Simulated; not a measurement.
## Cd2TeSe: what symmetry allows forces and stress to be

```xyz
4
Lattice="4.5481 0.0000 0.0000 0.0000 4.5481 0.0000 0.0000 0.0000 6.2045" Properties=species:S:1:pos:R:3 pbc="T T T"
Cd    2.2741    0.0000    4.9712
Cd    0.0000    2.2741    1.2334
Te    0.0000    0.0000    3.1023
Se    2.2741    2.2741    0.0000
```

Computed with DFT PBEsol, scalar-relativistic, plane waves, PAW.

Cutoff 420 eV; k points 8×8×6 on the computed 4-atom cell (Γ-centred); Gaussian smearing, width 0.05 eV; no spin polarisation.

This distorted cell has space group P-4m2, with 8 operations.

Q: Without a calculation: in which directions can each atom feel a force?

A: A force must be left unchanged by every operation that keeps its atom in place, so it lies in the space that those operations leave fixed. Atoms that the group maps onto each other feel forces of one size.
| atom | site symmetry | operations at the site | equivalent to atom | allowed force (Cartesian) |
| --- | --- | --- | --- | --- |
| Cd1 | 2mm. | 4 | 1 | along (0.00, 0.00, 1.00) |
| Cd2 | 2mm. | 4 | 1 | along (0.00, 0.00, 1.00) |
| Te3 | -4m2 | 8 | 3 | none |
| Se4 | -4m2 | 8 | 4 | none |

That leaves 1 independent force component of 12. A relaxation in this cell that keeps the symmetry moves the atoms in these directions alone.

Q: And the stress tensor?

A: It must be invariant under the point group, which leaves 2 independent components: yz, xz, xy vanish; xx = yy.

Q: Do the computed values obey this?

A: Yes. Forces (eV/Å):
```
Cd1  0.000  0.000 -1.273
Cd2  0.000  0.000  1.273
Te3  0.000  0.000  0.000
Se4  0.000  0.000  0.000
```

Stress (GPa, compression positive, xx yy zz yz xz xy): -0.73 -0.73 -1.81 0.00 0.00 0.00. The program imposes the same operations on density, forces and stress, so this confirms the analysis and is no independent test of the calculation.

Cost: the PBEsol single point behind this (4 atoms in its input) took 51 s of wall time on one thread (processor not recorded). Launch command: `dft run input.yaml --threads 1 --pin off --max-ram 1331MiB --backend cpu --events-out ev --progress --plain --runs-dir out`. The program was a development build.
